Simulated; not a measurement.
## CSO, one cell by several methods

```
C S O
1.0
     3.29399    1.90179    2.02352
    -3.29399    1.90179    2.02352
     0.00000   -3.80357    2.02352
C S O
1 1 1
Cartesian
  0.0000 0.0000 4.8425
  0.0000 0.0000 3.2842
  0.0000 0.0000 6.0189
```

Atoms are numbered in the order listed.

Structure from Materials Project entry mp-28240 (possibly hypothetical), not relaxed further.

Levels of theory: DFT, PBE, PAW with the program's default frozen-core files, scalar-relativistic; DFT, PBE, all-electron PAW with datasets made for the crystal, scalar-relativistic; DFT, PBE, all-electron LAPW, scalar-relativistic.

For PAW: a Γ-centred 7×7×7 k mesh, Fermi–Dirac smearing of 0.02 eV, cutoff 420 eV, no spin polarisation. The crystal-made all-electron datasets (AE datasets) take a cutoff of 940 eV at this cell. LAPW targets a basis error of 1 meV/atom. The runs share mesh, smearing and spin set-up. Plane-wave (PAW) pressures include the program's estimate of the Pulay term.

Stress and pressure are positive in compression.

Levels count from the top of the valence band.

```csv
quantity,PAW,AE datasets,LAPW
pressure (GPa),0.09,0.03,0.03
stress xx (GPa),0.31,0.31,0.31
stress zz (GPa),-0.35,-0.51,-0.52
"force on C1, z (eV/Å)",0.956,0.932,0.932
"force on S2, z (eV/Å)",-0.313,-0.274,-0.274
"force on O3, z (eV/Å)",-0.643,-0.657,-0.658
band gap (eV),4.911,4.913,4.913
highest filled level at L (eV),0.000,0.000,0.000
lowest empty level at L (eV),5.073,5.075,5.075
highest filled level at T (eV),-0.478,-0.478,-0.478
lowest empty level at T (eV),5.691,5.695,5.695
highest filled level at P2 (eV),-0.222,-0.223,-0.223
lowest empty level at P2 (eV),5.228,5.230,5.230
```

PAW's pressure differs from the LAPW value by +0.05 GPa. Datasets made for the crystal and LAPW share parts of one code, so their agreement isn't an independent check.

Timing: 3 timed runs behind this (inputs of 3 atoms) took 50 s to 2.9 min of wall time each, on one thread (processor not recorded). The program was a development build.
